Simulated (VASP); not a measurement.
Sb2Ru:

```
Sb Ru
1.0
     5.95140    0.00000    0.00000
     0.00000    6.67430    0.00000
     0.00000    0.00000    3.17900
Sb Ru
4 2
Direct
  0.18120 0.35900 0.00000
  0.81880 0.64100 0.00000
  0.68120 0.14100 0.50000
  0.31880 0.85900 0.50000
  0.00000 0.00000 0.00000
  0.50000 0.50000 0.50000
```

| Property | Result |
| --- | --- |
| Program | VASP 6.6.1 |
| Task | relaxation of cell and atoms |
| Functional | r2SCAN |
| Potentials or basis | VASP PAW PBE potentials, release 64 (Sb, Ru_pv) |
| Cutoff | 600 eV |
| k mesh | 6 × 6 × 12 |
| Occupations | methfessel-paxton, width 0.1 eV |
| Spin | no spin polarisation |

At the start: pressure 2.7 GPa; volume 21.05 Å³/atom.

Q: Where does the relaxation end?

A: Over 9 steps the energy falls by 4.1 meV/atom and the volume is 21.49 Å³/atom (+2.1 %); space group Pnnm (No. 58, to 0.05 Å).

The path:
| step | energy change (eV) | largest force (eV/Å) | pressure (GPa) | volume (Å³) |
| --- | --- | --- | --- | --- |
| 1 | 0.0000 | 0.0944 | 2.71 | 126.27 |
| 2 | 0.0265 | 0.1473 | -3.77 | 132.90 |
| 3 | -0.0217 | 0.1031 | -0.08 | 128.87 |
| 4 | -0.0240 | 0.0461 | -0.02 | 128.95 |
| 5 | -0.0242 | 0.0232 | 0.01 | 128.99 |
| 6 | -0.0243 | 0.0217 | 0.01 | 128.99 |
| 7 | -0.0243 | 0.0009 | -0.03 | 129.02 |
| 8 | -0.0243 | 0.0010 | -0.03 | 129.02 |
| 9 | -0.0244 | 0.0034 | 0.02 | 128.96 |

Final structure:
```xyz
6
Lattice="5.9777 0.0000 0.0000 0.0000 6.7121 0.0000 0.0000 0.0000 3.2141" Properties=species:S:1:pos:R:3 pbc="T T T"
Sb    1.0923    2.4062    3.2141
Sb    4.8854    4.3059    0.0000
Sb    4.0811    0.9499    1.6070
Sb    1.8966    5.7622    1.6070
Ru    5.9777    0.0000    0.0000
Ru    2.9888    3.3560    1.6070
```

Caveat: the PAW data sets were made with another functional, which shifts forces and pressure a little.

The r2SCAN cell relaxation behind this (6 atoms in its input) took 35 min on 2 MPI ranks of Intel Xeon 6975P-C (Granite Rapids). The command was `mpirun -np 2 vasp_std > vasp.out`. The host was shared with other jobs.
